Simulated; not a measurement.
Crystal: CuO.

```
CELL_PARAMETERS angstrom
0.00000 2.11656 2.11656
2.11656 0.00000 2.11656
2.11656 2.11656 0.00000
ATOMIC_POSITIONS crystal
Cu 0.02950 0.02810 0.90803
O 0.47050 0.47190 0.59197
```

The cell comes from a database or a generator and needn't be the stable form of this composition.

Base run:

* Program: an electronic-structure code
* Functional: PBE
* Potentials or basis: built-in PAW
* Cutoff: 420 eV (not typed: the program's choice for these potentials)
* k mesh: 11 × 11 × 11
* Occupations: fermi-dirac, width 0.05 eV
* Spin: no spin polarisation
* Hubbard terms: Cu d U = 5.3 eV

Its results: band gap on the k mesh none (metal or under the smearing width); pressure 21.3 GPa; largest force 1.267 eV/Å.

Task: The run is repeated on the same cell with these changes: k mesh from 11 × 11 × 11 to 19 × 19 × 19; hubbard terms from Cu d U = 5.3 eV to none; hubbard projectors from ortho-atomic (the default) to none. What comes out?

Result: Band gap on the k mesh none (metal or under the smearing width); pressure 18.5 GPa; largest force 0.937 eV/Å.

Several settings changed at once, so the effect can't be laid on one alone.

Caveats: an odd number of electrons without spin polarisation forces a metal; a magnetic or distorted state may lie lower; the run has no spin polarisation; U without spin polarisation on a metal has little footing (some runs); so large a pressure means that the cell lies far from this level's equilibrium, or that cutoff or potentials fall short (some runs); semilocal functionals often make such compounds metallic where correlation or magnetic order opens a gap, which also shifts bond lengths (some runs).

Wall time of the runs with 2 atoms in the input: PBE+U band structure, 23 s; PBE single point, 50 s. They ran on 2 threads of Arm Neoverse V1. Launch command: `dft run input.yaml --threads 2 --pin off --max-ram 5632MiB --backend cpu --events-out ev --progress --plain --runs-dir out`. The times give a sense of scale, and aren't a controlled comparison. The hosts were shared, so the times are rough. The program was a development build.
